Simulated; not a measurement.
## Two states of SiNi2O4

```
Ni Si O
1.0
     0.00000    4.10805    4.10805
     4.10805    0.00000    4.10805
     4.10805    4.10805    0.00000
Ni Si O
4 2 8
Direct
  0.62500 0.62500 0.62500
  0.12500 0.62500 0.62500
  0.62500 0.62500 0.12500
  0.62500 0.12500 0.62500
  0.00000 0.00000 0.00000
  0.25000 0.25000 0.25000
  0.36780 0.36780 0.36780
  0.35340 0.88220 0.88220
  0.36780 0.36780 0.89660
  0.88220 0.35340 0.88220
  0.89660 0.36780 0.36780
  0.88220 0.88220 0.88220
  0.36780 0.89660 0.36780
  0.88220 0.88220 0.35340
```

The numbers come from plane-wave PAW DFT: PBE, with U = 6.59 eV and J = 0.96 eV on Ni d (all-electron-ortho-atomic projectors), 420 eV, 5×5×5 Γ-centred k points, fermi-dirac occupations (width 0.1 eV). Nothing was relaxed.

State A: Ni1 up, Ni2 up, Ni3 up, Ni4 up (collinear spin). State B: Ni1 up, Ni2 up, Ni3 up, Ni4 down (collinear spin).

Question: Which state is lower, and how do they differ?

Answer: They are level within 1 meV an atom.

| state | free energy (meV/atom) | largest moment in a small sphere (μB) | net moment (μB/cell) | gap on mesh (eV) | pressure (GPa) | largest force (eV/Å) |
| --- | --- | --- | --- | --- | --- | --- |
| A | 0.0 | 1.73 | 8.00 | 3.22 | -3.1 | 0.13 |
| B | 0.9 | 1.74 | 4.00 | 3.24 | -3.1 | 0.13 |

Origin: a database entry at a rescaled volume. Caveats: gaps of Fe, Co and Ni magnets come out low on these datasets; an odd or shifted mesh can miss the band edges, so this level's true gap may be smaller.

Cost: of two timed runs behind this (inputs of 14 atoms), the shorter took 64 s of wall time and the longer 68 s, on 2 threads (processor not recorded). The program was a development build.
